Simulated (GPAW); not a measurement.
# HfPbO3 (Pm-3m) in GPAW: notebook

Runs on HfPbO3. Level: PBEsol. Tasks: relaxation of cell and atoms.

Everything below comes from runs of GPAW 26.7.0. Logs are shortened: lines on timing, memory, paths and dates and some standing lists are left out, and cuts for length are marked. The log counts tension as positive stress, the text compression.

### Step 1. The structure

It takes space group Pm-3m (No. 221, cubic). Conventional cell: a = 4.155 Å, b = 4.155 Å, c = 4.155 Å, α = 90.00°, β = 90.00°, γ = 90.00°. Pb (site symmetry m-3m) is surrounded by 12 O at 2.94 Å. Hf (site symmetry m-3m) has 6 O at 2.08 Å as nearest neighbours. O (site symmetry 4/mmm) has 2 Hf at 2.08 Å as nearest neighbours.

The cell comes from a database or a generator and needn't be the stable form of this composition.

### Step 2. Relaxation of cell and atoms, PBEsol, target pressure 20 GPa, at which the enthalpy is minimised

run.py

```python
from ase import Atoms
from ase.filters import FrechetCellFilter
from ase.io import write
from ase.optimize import BFGS
from ase.units import GPa
from gpaw import GPAW, PW, setup_paths

setup_paths.insert(0, '.')

atoms = Atoms(['Pb', 'Hf', 'O', 'O', 'O'],
              cell=[[4.155481, 0.0, 0.0],
                    [0.0, 4.155481, 0.0],
                    [0.0, 0.0, 4.155481]],
              scaled_positions=[[0.0, 0.0, 0.0],
                                [0.5, 0.5, 0.5],
                                [0.5, 0.5, 0.0],
                                [0.5, 0.0, 0.5],
                                [0.0, 0.5, 0.5]],
              pbc=True)

calc = GPAW(mode=PW(800),
            xc='PBEsol',
            kpts={'size': (6, 6, 6), 'gamma': True},
            occupations={'name': 'fermi-dirac', 'width': 0.05},
            nbands=38,
            convergence={'density': 1e-05, 'forces': 0.0001},
            maxiter=150,
            txt='gpaw.txt')
atoms.calc = calc
opt = BFGS(FrechetCellFilter(atoms, scalar_pressure=20 * GPa), trajectory='relax.traj', logfile='-')
done = opt.run(fmax=0.02, steps=60)
calc.write('gs.gpw')
write('result.traj', atoms)
print('Converged:', done)
print('Cell:', atoms.cell.cellpar().round(4))
print('Volume:', round(atoms.get_volume(), 4))
print(atoms.get_scaled_positions().round(5))
```

Potentials or basis: PAW data sets generated in the run's folder for this functional, pw.

Run with:

```
gpaw-setup -f PBEsol Hf O Pb
OMP_NUM_THREADS=1 python run.py
```

gpaw.txt:

```text
__  _  _
 | _ |_)|_||  |
 |__||  | ||/\| - 26.7.0

Input parameters:
  mode=PW(ecut=800.0),
  convergence={'density': 1e-05, 'forces': 0.0001},
  kpts=MonkhorstPack(size=(6, 6, 6), gamma=True),
  maxiter=150,
  nbands=38,
  occupations=Occupations(name='fermi-dirac', width=0.05),
  xc=XC(name='PBEsol')

Diagonalizing LCAO Hamiltonian
Converting LCAO to pw mode
    .---------.
   /|         |
  / |         |
 *  |         |
 |O |  Hf     |
 |  .---------.
 | /  O      /
 |/    O    /
 Pb--------*

Atoms  # Å, Bohr magnetons
|   | symbol |        x |        y |        z |    initial magnetic moments |
|---|--------|----------|----------|----------|-----------------------------|
| 0 |     Pb | 0.000000 | 0.000000 | 0.000000 | ( 0.0000,  0.0000,  0.0000) |
| 1 |     Hf | 2.077740 | 2.077740 | 2.077740 | ( 0.0000,  0.0000,  0.0000) |
| 2 |      O | 2.077740 | 2.077740 | 0.000000 | ( 0.0000,  0.0000,  0.0000) |
| 3 |      O | 2.077740 | 0.000000 | 2.077740 | ( 0.0000,  0.0000,  0.0000) |
| 4 |      O | 0.000000 | 2.077740 | 2.077740 | ( 0.0000,  0.0000,  0.0000) |

Unit cell  # Å
| periodic |        x |        y |        z |  lengths |    angles |
|----------|----------|----------|----------|----------|-----------|
|      yes | 4.155481 | 0.000000 | 0.000000 | 4.155481 | 90.000000 |
|      yes | 0.000000 | 4.155481 | 0.000000 | 4.155481 | 90.000000 |
|      yes | 0.000000 | 0.000000 | 4.155481 | 4.155481 | 90.000000 |

Number of symmetries: 48
Symmetry operations  # r_c * U_cc + t_c -> r_c
|    | kind |            matrix            |
|----|------|------------------------------|
|  0 |  E   |  1, 0, 0,  0, 1, 0,  0, 0, 1 |
|  1 |  σ   |  1, 0, 0,  0, 1, 0,  0, 0,-1 |
|  2 |  σ   |  1, 0, 0,  0, 0, 1,  0, 1, 0 |
|  3 |  C4  |  1, 0, 0,  0, 0, 1,  0,-1, 0 |
|  4 |  C4  |  1, 0, 0,  0, 0,-1,  0, 1, 0 |
|  5 |  σ   |  1, 0, 0,  0, 0,-1,  0,-1, 0 |
|  6 |  σ   |  1, 0, 0,  0,-1, 0,  0, 0, 1 |
|  7 |  C2  |  1, 0, 0,  0,-1, 0,  0, 0,-1 |
|  8 |  σ   |  0, 1, 0,  1, 0, 0,  0, 0, 1 |
|  9 |  C2  |  0, 1, 0,  1, 0, 0,  0, 0,-1 |
| 10 |  C3  |  0, 1, 0,  0, 0, 1,  1, 0, 0 |
| 11 |  S6  |  0, 1, 0,  0, 0, 1, -1, 0, 0 |
| 12 |  S6  |  0, 1, 0,  0, 0,-1,  1, 0, 0 |
| 13 |  C3  |  0, 1, 0,  0, 0,-1, -1, 0, 0 |
| 14 |  C4  |  0, 1, 0, -1, 0, 0,  0, 0, 1 |
| 15 |  S4  |  0, 1, 0, -1, 0, 0,  0, 0,-1 |
| 16 |  C3  |  0, 0, 1,  1, 0, 0,  0, 1, 0 |
| 17 |  S6  |  0, 0, 1,  1, 0, 0,  0,-1, 0 |
| 18 |  σ   |  0, 0, 1,  0, 1, 0,  1, 0, 0 |
| 19 |  C4  |  0, 0, 1,  0, 1, 0, -1, 0, 0 |
| 20 |  C2  |  0, 0, 1,  0,-1, 0,  1, 0, 0 |
| 21 |  S4  |  0, 0, 1,  0,-1, 0, -1, 0, 0 |
[... 221 lines left out ...]
|          0 |       -53.747 |     2.000 |
|        ... |               |           |
|         14 |         3.313 |     2.000 |
|         15 |         3.313 |     2.000 |
|         16 |         5.047 |     2.000 |
|         17 |         5.047 |     2.000 |
|         18 |         5.047 |     2.000 |
|         19 |         5.567 |     2.000 |
[... 8 lines left out ...]
|         28 |        14.307 |     0.000 |
|         29 |        14.307 |     0.000 |
|        ... |               |           |
|         37 |        23.822 |     0.000 |

Gap: 2.303 eV
Transition (v -> c):
  (s=0, k=16, n=21, [0.50, 0.50, 0.00]) -> (s=0, k=10, n=22, [0.50, 0.00, 0.00])
Direct/indirect transitions are different
Direct gap: 2.341 eV
Transition at: (s=0, k=10, n=21, [0.50, 0.00, 0.00])

Stress tensor  # eV/Ang^3
|         x |         y |        z |
|-----------|-----------|----------|
|  0.025195 | -0.000000 | 0.000000 |
| -0.000000 |  0.025195 | 0.000000 |
|  0.000000 |  0.000000 | 0.025195 |

Forces  # eV/Ang
|       x |        y |       z |
|---------|----------|---------|
| 0.00000 |  0.00000 | 0.00000 |  # Pb   0
| 0.00000 |  0.00000 | 0.00000 |  # Hf   1
| 0.00000 | -0.00000 | 0.00000 |  # O    2
| 0.00000 |  0.00000 | 0.00000 |  # O    3
| 0.00000 |  0.00000 | 0.00000 |  # O    4

Interpolating wave functions to new cell

         O    Hf
            O
              O
       Pb

Atoms  # Å, Bohr magnetons
|   | symbol |        x |        y |        z |    initial magnetic moments |
|---|--------|----------|----------|----------|-----------------------------|
| 0 |     Pb | 0.000000 | 0.000000 | 0.000000 | ( 0.0000,  0.0000,  0.0000) |
| 1 |     Hf | 2.064998 | 2.064998 | 2.064998 | ( 0.0000,  0.0000,  0.0000) |
| 2 |      O | 2.064998 | 2.064998 | 0.000000 | ( 0.0000,  0.0000,  0.0000) |
| 3 |      O | 2.064998 | 0.000000 | 2.064998 | ( 0.0000,  0.0000,  0.0000) |
| 4 |      O | 0.000000 | 2.064998 | 2.064998 | ( 0.0000,  0.0000,  0.0000) |

Unit cell  # Å
| periodic |        x |        y |        z |  lengths |    angles |
|----------|----------|----------|----------|----------|-----------|
|      yes | 4.129996 | 0.000000 | 0.000000 | 4.129996 | 90.000000 |
|      yes | 0.000000 | 4.129996 | 0.000000 | 4.129996 | 90.000000 |
|      yes | 0.000000 | 0.000000 | 4.129996 | 4.129996 | 90.000000 |

Number of symmetries: 48
Symmetry operations  # r_c * U_cc + t_c -> r_c
|    | kind |            matrix            |
|----|------|------------------------------|
|  0 |  E   |  1, 0, 0,  0, 1, 0,  0, 0, 1 |
|  1 |  σ   |  1, 0, 0,  0, 1, 0,  0, 0,-1 |
|  2 |  σ   |  1, 0, 0,  0, 0, 1,  0, 1, 0 |
|  3 |  C4  |  1, 0, 0,  0, 0, 1,  0,-1, 0 |
|  4 |  C4  |  1, 0, 0,  0, 0,-1,  0, 1, 0 |
|  5 |  σ   |  1, 0, 0,  0, 0,-1,  0,-1, 0 |
|  6 |  σ   |  1, 0, 0,  0,-1, 0,  0, 0, 1 |
|  7 |  C2  |  1, 0, 0,  0,-1, 0,  0, 0,-1 |
|  8 |  σ   |  0, 1, 0,  1, 0, 0,  0, 0, 1 |
|  9 |  C2  |  0, 1, 0,  1, 0, 0,  0, 0,-1 |
| 10 |  C3  |  0, 1, 0,  0, 0, 1,  1, 0, 0 |
| 11 |  S6  |  0, 1, 0,  0, 0, 1, -1, 0, 0 |
| 12 |  S6  |  0, 1, 0,  0, 0,-1,  1, 0, 0 |
| 13 |  C3  |  0, 1, 0,  0, 0,-1, -1, 0, 0 |
| 14 |  C4  |  0, 1, 0, -1, 0, 0,  0, 0, 1 |
| 15 |  S4  |  0, 1, 0, -1, 0, 0,  0, 0,-1 |
| 16 |  C3  |  0, 0, 1,  1, 0, 0,  0, 1, 0 |
| 17 |  S6  |  0, 0, 1,  1, 0, 0,  0,-1, 0 |
| 18 |  σ   |  0, 0, 1,  0, 1, 0,  1, 0, 0 |
| 19 |  C4  |  0, 0, 1,  0, 1, 0, -1, 0, 0 |
| 20 |  C2  |  0, 0, 1,  0,-1, 0,  1, 0, 0 |
| 21 |  S4  |  0, 0, 1,  0,-1, 0, -1, 0, 0 |
[... 224 lines left out ...]
|         16 |         5.211 |     2.000 |
|         17 |         5.211 |     2.000 |
|         18 |         5.211 |     2.000 |
|         19 |         5.787 |     2.000 |
[... 8 lines left out ...]
|         28 |        14.680 |     0.000 |
|         29 |        14.680 |     0.000 |
|        ... |               |           |
|         37 |        24.254 |     0.000 |

Gap: 2.347 eV
Transition (v -> c):
  (s=0, k=10, n=21, [0.50, 0.00, 0.00]) -> (s=0, k=10, n=22, [0.50, 0.00, 0.00])
No difference between direct/indirect transitions

Stress tensor  # eV/Ang^3
|         x |         y |        z |
|-----------|-----------|----------|
|  0.005813 | -0.000000 | 0.000000 |
| -0.000000 |  0.005813 | 0.000000 |
|  0.000000 |  0.000000 | 0.005813 |

Forces  # eV/Ang
|       x |        y |       z |
|---------|----------|---------|
| 0.00000 |  0.00000 | 0.00000 |  # Pb   0
| 0.00000 |  0.00000 | 0.00000 |  # Hf   1
| 0.00000 | -0.00000 | 0.00000 |  # O    2
| 0.00000 |  0.00000 | 0.00000 |  # O    3
| 0.00000 |  0.00000 | 0.00000 |  # O    4

Interpolating wave functions to new cell

         O    Hf
            O
              O
       Pb

Atoms  # Å, Bohr magnetons
|   | symbol |        x |         y |         z |    initial magnetic moments |
|---|--------|----------|-----------|-----------|-----------------------------|
| 0 |     Pb | 0.000000 |  0.000000 | -0.000000 | ( 0.0000,  0.0000,  0.0000) |
| 1 |     Hf | 1.991503 |  1.991503 |  1.991503 | ( 0.0000,  0.0000,  0.0000) |
| 2 |      O | 1.991503 |  1.991503 |  0.000000 | ( 0.0000,  0.0000,  0.0000) |
| 3 |      O | 1.991503 | -0.000000 |  1.991503 | ( 0.0000,  0.0000,  0.0000) |
| 4 |      O | 0.000000 |  1.991503 |  1.991503 | ( 0.0000,  0.0000,  0.0000) |
[... 276 lines left out ...]
Gap: 2.348 eV
Transition (v -> c):
  (s=0, k=10, n=21, [0.50, 0.00, 0.00]) -> (s=0, k=10, n=22, [0.50, 0.00, 0.00])
No difference between direct/indirect transitions

Stress tensor  # eV/Ang^3
|         x |         y |         z |
|-----------|-----------|-----------|
| -0.146046 | -0.000000 |  0.000000 |
| -0.000000 | -0.146046 |  0.000000 |
|  0.000000 |  0.000000 | -0.146046 |

Forces  # eV/Ang
|        x |        y |        z |
|----------|----------|----------|
| -0.00000 | -0.00000 |  0.00000 |  # Pb   0
|  0.00000 |  0.00000 |  0.00000 |  # Hf   1
| -0.00000 |  0.00000 | -0.00000 |  # O    2
|  0.00000 | -0.00000 |  0.00000 |  # O    3
|  0.00000 |  0.00000 |  0.00000 |  # O    4

Interpolating wave functions to new cell

         O    Hf
            O
              O
       Pb

Atoms  # Å, Bohr magnetons
|   | symbol |        x |         y |         z |    initial magnetic moments |
|---|--------|----------|-----------|-----------|-----------------------------|
| 0 |     Pb | 0.000000 |  0.000000 | -0.000000 | ( 0.0000,  0.0000,  0.0000) |
| 1 |     Hf | 2.000700 |  2.000700 |  2.000700 | ( 0.0000,  0.0000,  0.0000) |
| 2 |      O | 2.000700 |  2.000700 |  0.000000 | ( 0.0000,  0.0000,  0.0000) |
| 3 |      O | 2.000700 | -0.000000 |  2.000700 | ( 0.0000,  0.0000,  0.0000) |
| 4 |      O | 0.000000 |  2.000700 |  2.000700 | ( 0.0000,  0.0000,  0.0000) |
[... 275 lines left out ...]
Gap: 2.352 eV
Transition (v -> c):
  (s=0, k=10, n=21, [0.50, 0.00, 0.00]) -> (s=0, k=10, n=22, [0.50, 0.00, 0.00])
No difference between direct/indirect transitions

Stress tensor  # eV/Ang^3
|         x |         y |         z |
|-----------|-----------|-----------|
| -0.122733 | -0.000000 |  0.000000 |
| -0.000000 | -0.122733 |  0.000000 |
|  0.000000 |  0.000000 | -0.122733 |

Forces  # eV/Ang
|        x |        y |        z |
|----------|----------|----------|
| -0.00000 |  0.00000 |  0.00000 |  # Pb   0
|  0.00000 |  0.00000 |  0.00000 |  # Hf   1
| -0.00000 |  0.00000 | -0.00000 |  # O    2
| -0.00000 | -0.00000 |  0.00000 |  # O    3
|  0.00000 |  0.00000 |  0.00000 |  # O    4

Interpolating wave functions to new cell

         O    Hf
            O
              O
       Pb

Atoms  # Å, Bohr magnetons
|   | symbol |        x |         y |         z |    initial magnetic moments |
|---|--------|----------|-----------|-----------|-----------------------------|
| 0 |     Pb | 0.000000 |  0.000000 | -0.000000 | ( 0.0000,  0.0000,  0.0000) |
| 1 |     Hf | 1.999861 |  1.999861 |  1.999861 | ( 0.0000,  0.0000,  0.0000) |
| 2 |      O | 1.999861 |  1.999861 |  0.000000 | ( 0.0000,  0.0000,  0.0000) |
| 3 |      O | 1.999861 | -0.000000 |  1.999861 | ( 0.0000,  0.0000,  0.0000) |
| 4 |      O | 0.000000 |  1.999861 |  1.999861 | ( 0.0000,  0.0000,  0.0000) |
[... 273 lines left out ...]
Gap: 2.351 eV
Transition (v -> c):
  (s=0, k=10, n=21, [0.50, 0.00, 0.00]) -> (s=0, k=10, n=22, [0.50, 0.00, 0.00])
No difference between direct/indirect transitions

Stress tensor  # eV/Ang^3
|         x |         y |         z |
|-----------|-----------|-----------|
| -0.124799 | -0.000000 |  0.000000 |
| -0.000000 | -0.124799 |  0.000000 |
|  0.000000 |  0.000000 | -0.124799 |

Forces  # eV/Ang
|       x |        y |        z |
|---------|----------|----------|
| 0.00000 |  0.00000 | -0.00000 |  # Pb   0
| 0.00000 |  0.00000 | -0.00000 |  # Hf   1
| 0.00000 |  0.00000 |  0.00000 |  # O    2
| 0.00000 | -0.00000 |  0.00000 |  # O    3
| 0.00000 | -0.00000 |  0.00000 |  # O    4

# Writing to gs.gpw (mode='')
```

Run time: 3.7 min. Hardware: 1 thread of Arm Neoverse V2, shared host; peak memory 0.33 GiB.

What came out:

| Quantity | Value |
| --- | --- |
| Free energy | -40.8562 eV |
| Relaxed volume | 12.80 Å³/atom |
| Relaxed cell | a = 4.000 Å, b = 4.000 Å, c = 4.000 Å, α = 90.00°, β = 90.00°, γ = 90.00° |
| Space group after relaxing (to 0.05 Å) | Pm-3m (No. 221) |
| Energy change on relaxing (the enthalpy is what falls) | +66.8 meV/atom |
| Ionic steps | 5 |
| Pressure after relaxing | 20.0 GPa |
| Band gap on the k mesh | 2.35 eV, direct |

Step by step:
```csv
step,energy change (eV),largest force (eV/Å),pressure (GPa),volume (Å³)
1,0.0000,0.0000,-4.04,71.76
2,-0.0196,0.0000,-0.93,70.44
3,0.4429,0.0000,23.40,63.19
4,0.3240,0.0000,19.66,64.07
5,0.3341,0.0000,20.00,63.99
```

Final structure:
```
CELL_PARAMETERS angstrom
3.99972 0.00000 0.00000
0.00000 3.99972 0.00000
0.00000 0.00000 3.99972
ATOMIC_POSITIONS crystal
Pb 0.00000 0.00000 0.00000
Hf 0.50000 0.50000 0.50000
O 0.50000 0.50000 0.00000
O 0.50000 0.00000 0.50000
O 0.00000 0.50000 0.50000
```

Levels at points of the mesh, in eV from the valence-band top:
```
           k point  band 18  band 19  band 20  band 21  band 22  band 23  band 24  band 25  band 26  band 27
(0.00, 0.00, 0.00)    -1.49    -1.49    -0.56    -0.56    -0.56     4.09     4.09     4.09     6.99     6.99
(0.50, 0.00, 0.00)    -2.06    -1.75    -0.64    -0.64     0.00     2.35     4.13     5.45     5.45     7.71
(0.50, 0.50, 0.00)    -2.67    -2.67    -1.59    -1.04    -0.31     4.41     4.68     4.68     6.86     6.86
(0.50, 0.50, 0.50)    -4.53    -4.53    -0.35    -0.35    -0.35     6.11     6.11     6.11     8.61     8.61
```

Caveat: the real-space grid changes only in steps as the cell moves; spin-orbit coupling is left out, which as a rule narrows the gap of such compounds by several tenths of an eV.

### Step 3. Relaxation of cell and atoms, PBEsol, target pressure 30 GPa, at which the enthalpy is minimised

run.py, as its differences from that of step 2:

```diff
@@ -29,3 +29,3 @@
 atoms.calc = calc
-opt = BFGS(FrechetCellFilter(atoms, scalar_pressure=20 * GPa), trajectory='relax.traj', logfile='-')
+opt = BFGS(FrechetCellFilter(atoms, scalar_pressure=30 * GPa), trajectory='relax.traj', logfile='-')
 done = opt.run(fmax=0.02, steps=60)
```

Potentials or basis: PAW data sets generated in the run's folder for this functional, pw.

Run with:

```
gpaw-setup -f PBEsol Hf O Pb
OMP_NUM_THREADS=1 python run.py
```

It took 3 min on 1 thread of Arm Neoverse V2, shared host; peak memory 0.33 GiB.

Results (log left out):

| Property | Result |
| --- | --- |
| Free energy | -40.5051 eV |
| Relaxed volume | 12.35 Å³/atom |
| Relaxed cell | a = 3.952 Å, b = 3.952 Å, c = 3.952 Å, α = 90.00°, β = 90.00°, γ = 90.00° |
| Space group after relaxing (to 0.05 Å) | Pm-3m (No. 221) |
| Energy change on relaxing (the enthalpy is what falls) | +137.0 meV/atom |
| Ionic steps | 4 |
| Pressure after relaxing | 30.1 GPa |
| Band gap on the k mesh | 2.34 eV, direct |

Step by step:
| step | energy change (eV) | largest force (eV/Å) | pressure (GPa) | volume (Å³) |
| --- | --- | --- | --- | --- |
| 1 | 0.0000 | 0.0000 | -4.04 | 71.76 |
| 2 | -0.0201 | 0.0000 | 0.44 | 69.91 |
| 3 | 0.6371 | 0.0000 | 28.87 | 62.00 |
| 4 | 0.6851 | 0.0000 | 30.14 | 61.74 |

Final structure:
```xyz
5
Lattice="3.9524 0.0000 0.0000 0.0000 3.9524 0.0000 0.0000 0.0000 3.9524" Properties=species:S:1:pos:R:3 pbc="T T T"
Pb    0.0000    0.0000    0.0000
Hf    1.9762    1.9762    1.9762
O     1.9762    1.9762    0.0000
O     1.9762    0.0000    1.9762
O     0.0000    1.9762    1.9762
```

Levels at points of the mesh, in eV from the valence-band top:
| k point | band 19 | band 20 | band 21 | band 22 | band 23 | band 24 | band 25 | band 26 |
| --- | --- | --- | --- | --- | --- | --- | --- | --- |
| (0.00, 0.00, 0.00) | -1.69 | -0.60 | -0.60 | -0.60 | 4.04 | 4.04 | 4.04 | 7.17 |
| (0.50, 0.00, 0.00) | -1.94 | -0.69 | -0.69 | 0.00 | 2.34 | 4.08 | 5.52 | 5.52 |
| (0.50, 0.50, 0.00) | -2.91 | -1.62 | -1.04 | -0.44 | 4.43 | 4.75 | 4.75 | 6.97 |
| (0.50, 0.50, 0.50) | -4.79 | -0.49 | -0.49 | -0.49 | 6.22 | 6.22 | 6.22 | 8.82 |

Caveat: the real-space grid changes only in steps as the cell moves; spin-orbit coupling is left out, which as a rule narrows the gap of such compounds by several tenths of an eV. A k mesh can miss the band edges.
